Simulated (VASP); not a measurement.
Runs of VASP 6.6.1 on IrW. It takes space group Pmma (No. 51, orthorhombic). Conventional cell: a = 4.452 Å, b = 2.760 Å, c = 4.811 Å, α = 90.00°, β = 90.00°, γ = 90.00°. Ir (site symmetry mm2) has 8 W at 2.74 to 2.77 Å and 4 Ir at 2.75 to 2.76 Å as nearest neighbours. W (site symmetry mm2) is surrounded by 8 Ir at 2.74 to 2.77 Å and 4 W at 2.75 to 2.76 Å. 

```csv
task,level,potentials or basis,spin,cell,k mesh,cutoff (eV),smearing,other keys,gap on the mesh (eV),pressure (GPa),largest force (eV/Å)
optical spectrum,PBE,"VASP PAW PBE potentials, release 64 (Ir, W)","SOC, no magnetisation",as given,5 × 7 × 5,500,gaussian 0.05 eV,-,-,6.6,0.85
single point,r2SCAN+D3(BJ),"VASP PAW PBE potentials, release 54 (Ir, W_sv)",off,as given,6 × 10 × 6,520,methfessel-paxton 0.1 eV,EDIFF = 1e-08,none,0.5,(a)
single point,RPBE,"VASP PAW PBE potentials, release 64 (Ir, W)",off,as given,6 × 10 × 6,500,gaussian 0.02 eV,-,none,10.5,(b)
relaxation of cell and atoms,AM05,"VASP PAW PBE potentials, release 64 (Ir, W_sv)",off,relaxed,6 × 10 × 6,600,gaussian 0.1 eV,-,none,0.0,-
```

**Question.** Estimate the missing entries.

**Answer.** (a) 0.97; (b) 0.95.

Caveats: the PAW data sets were made with another functional, which shifts forces and pressure a little (some runs); spectra need much finer meshes, so this one isn't converged (some runs); independent-particle spectra lack excitons (some runs); pairwise dispersion overbinds metals, which lowers pressure and volume (some runs).

A k mesh can miss the band edges, and rows without SOC leave out spin-orbit coupling on Ir, W.

A gap of «none» marks a metal or a gap under the smearing width.

The runs don't all hold the same shells in valence.

Timing: 4 timed runs behind this (inputs of 4 atoms) took 95 s to 15 min of wall time each, on one MPI rank of AMD EPYC 7R13 (Zen 3). Among them: RPBE single point, 95 s; r2SCAN+D3(BJ) single point, 12 min; AM05 cell relaxation, 15 min. Launch command of the longest: `mpirun -np 1 vasp_std > vasp.out`. Each time covers all that its run computed. The hosts were shared, so the times are rough.
